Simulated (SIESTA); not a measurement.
The system is Te3As2 (Kalgoorlieite).

```
CELL_PARAMETERS angstrom
7.17865 -2.00995 0.00000
7.17865 2.00995 0.00000
-0.88117 0.00000 9.85970
ATOMIC_POSITIONS crystal
Te 0.62560 0.62560 0.96450
Te 0.37440 0.37440 0.03550
Te 0.22230 0.22230 0.66100
Te 0.77770 0.77770 0.33900
Te 0.97110 0.97110 0.71320
Te 0.02890 0.02890 0.28680
As 0.38670 0.38670 0.55940
As 0.61330 0.61330 0.44060
As 0.79740 0.79740 0.85920
As 0.20260 0.20260 0.14080
```

Base run:

| Quantity | Value |
| --- | --- |
| Program | SIESTA 5.4.2 |
| Functional | PBEsol |
| Potentials or basis | PseudoDojo 0.4 standard (PBEsol files) |
| Basis | DZP (energy shift 0.003 Ry; two zetas on semicore shells) |
| Grid cutoff | 500 Ry |
| Energy shift | 0.003 Ry |
| k mesh | 7 × 7 × 3 |
| Occupations | fermi-dirac, width 0.05 eV |
| Spin | no spin polarisation |

Its results: band gap on the k mesh 0.38 eV, indirect (least direct gap 0.40 eV); pressure 1.4 GPa; largest force 0.660 eV/Å.

Problem. The run is repeated on the same cell with these changes: functional from PBEsol to LDA; potentials or basis from PseudoDojo 0.4 standard (PBEsol files) to PseudoDojo 0.4 standard (LDA files). What comes out?

Solution. Band gap on the k mesh 0.39 eV, indirect (least direct gap 0.40 eV); pressure 0.2 GPa; largest force 0.580 eV/Å.

Caveats: spin-orbit coupling is left out, which moves the levels of the heavy elements; the basis of atomic orbitals isn't converged, which shifts pressures, moduli and gaps.

Wall time of the runs with 10 atoms in the input: LDA band structure, 4.1 min; PBEsol band structure, 4.6 min. They ran on one thread of Arm Neoverse V2. Launch command: `siesta Te3As2.fdf > Te3As2.out 2>&1`. Each time covers all that its run computed. The hosts were shared with other jobs.
